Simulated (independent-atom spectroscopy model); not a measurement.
Simulated microprobe data: single-scattering Monte Carlo (8000 tracks, Dirac elastic cross sections, Joy-Luo stopping), k-ratios against notional pure-element standards, absorption on the way out, no fluorescence or Coster-Kronig feeding. H to Be give no line.

Q: At 10 keV and take-off angle 40° a compound of density 5.482 g/cm³ gives the k-ratios Y Lα 0.711, Pd Lα 0.248. It holds only these elements. What is its simplest formula?

A: The composition follows by iterating the matrix correction: Y₃Pd, with mass fractions Y 71.5 %, Pd 28.5 %. The matrix corrections, mass fraction over k-ratio, are Y 1.01, Pd 1.15; the escaping fractions of the generated X-rays are Y 0.88, Pd 0.84.

Run: 0.32 s of CPU time on 1 thread of Intel(R) Xeon(R) Processor @ 2.60GHz (shared host), peak memory 0.87 GiB. The time includes the standards where they had not yet been cached.
